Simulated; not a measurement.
The system is KCrO2.

```xyz
4
Lattice="1.5221 0.8788 5.9641 -1.5221 0.8788 5.9641 0.0000 -1.7576 5.9641" Properties=species:S:1:pos:R:3 pbc="T T T"
Cr    0.0000    0.0000    8.9461
K     0.0000    0.0000    0.0000
O     0.0000    0.0000   13.8826
O     0.0000    0.0000    4.0096
```

| Item | Value |
| --- | --- |
| Program | unnamed code |
| Task | single point |
| Functional | PBE |
| Potentials or basis | built-in PAW |
| Cutoff | 420 eV (not typed: the program's choice for these potentials) |
| k mesh | 10 × 10 × 10 |
| Occupations | fermi-dirac, width 0.05 eV |
| Spin | collinear spin, ferromagnetic start |
| Starting moments | [3.0, 0.0, 0.0, 0.0] μB |

On this cell: pressure 3.7 GPa; largest force 0.148 eV/Å; net moment 3.00 μB per cell; site moments Cr +2.44; K +0.00; O +0.02 μB; band gap on the k mesh 1.21 eV, indirect (least direct gap 1.48 eV).

The same run follows on a disturbed copy (atoms moved at random, drawn with an rms of 0.05 Å):

```
Cr K O
1.0
     1.52212    0.87880    5.96407
    -1.52212    0.87880    5.96407
     0.00000   -1.75760    5.96407
Cr K O
1 1 2
Direct
  0.49174 0.51237 0.49303
  0.99396 0.01974 0.98807
  0.76124 0.77420 0.79343
  0.21706 0.21337 0.24200
```

**Question.** What does the disturbed cell give?

**Answer.** The energy moves by +9.6 meV/atom; pressure 4.3 GPa; largest force 0.882 eV/Å; net moment 3.00 μB per cell; site moments Cr +2.39; K +0.00; O +0.02 μB; band gap on the k mesh 1.20 eV, indirect (least direct gap 1.48 eV).

Forces on the atoms (eV/Å):
```
Cr   0.278 -0.700  0.460
K    0.061 -0.160 -0.131
O   -0.035  0.469 -0.106
O   -0.303  0.391 -0.223
```

Stress tensor (GPa, compression positive):
```
 5.34 -0.15 -0.80
-0.15  5.80 -0.30
-0.80 -0.30  1.67
```

Caveats: a cell with one magnetic atom can't hold antiferromagnetic order, which such compounds often take.

A k mesh can miss the band edges.

Time and hardware: of two timed runs behind this (PBE single point; inputs of 4 atoms), the shorter took 9.7 s of wall time and the longer 83 s, on 2 threads of Arm Neoverse V1. Launch command: `dft run input.yaml --threads 2 --pin off --max-ram 5120MiB --backend cpu --events-out ev --progress --plain --runs-dir out`. The hosts were shared, so the times are rough. The program was a development build.
